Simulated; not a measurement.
Runs of the program on SiO2. Symmetry: P3_121, No. 152, trigonal system. The conventional cell has a = 4.915 Å, b = 4.915 Å, c = 5.431 Å, α = 90.00°, β = 90.00°, γ = 120.00°. Si (site symmetry 2) has 4 O at 1.61 to 1.62 Å as nearest neighbours. O (site symmetry 1) has 2 Si at 1.61 to 1.62 Å as nearest neighbours. The cell comes from a database or a generator and needn't be the stable form of this composition.

```csv
task,level,cell,k mesh,cutoff (eV),points for each segment of the path,gap on the mesh (eV),pressure (GPa),relaxed volume (Å³/atom),largest force (eV/Å)
relaxation of cell and atoms,LDA,relaxed,6 × 6 × 5,420,-,(b),0.0,(a),-
single point,PBE,as given,4 × 4 × 3,420,-,5.97,5.5,-,0.28
band structure,RPBE,as given,6 × 6 × 5,420,10,6.17,9.0,-,0.41
single point,PBE,as given,6 × 6 × 5,300,-,5.88,5.3,-,0.29
relaxation of cell and atoms,r2SCAN,relaxed,6 × 6 × 5,500,-,6.60,0.0,12.62,-
```

Alike in all rows: potentials or basis built-in PAW; no spin polarisation; smearing fermi-dirac 0.05 eV.

Problem. Estimate the missing entries.

Solution. (a) 12.24; (b) 5.82.

Caveats: odd divisions of the mesh miss points on the zone boundary, where band edges often lie, so the gap on the mesh can be too wide (some runs); the PAW data sets come from PBE, with cores solved anew for the run's functional, which leaves a small shift of forces and pressure (some runs); the plane-wave basis is chosen anew once the cell has moved, so the energies of steps on either side of that aren't comparable (some runs); the pressure holds a Pulay correction of +22.9 GPa for the finite cutoff (some runs); the cutoff lies under the one recommended for these potentials (some runs).

A k mesh can miss the band edges.

Wall times with 9 atoms in the input: PBE single point (2 runs), 0.76 to 1.8 s each; RPBE band structure, 9.2 s; LDA cell relaxation, 17 s; r2SCAN cell relaxation, 19 s. They ran on 4 threads of Arm Neoverse V2. Launch command: `dft run input.yaml --threads 4 --pin off --max-ram 11264MiB --backend cpu --events-out ev --progress --plain --runs-dir out`. Each time covers all that its run computed. The hosts were shared with other jobs. The program was a development build.
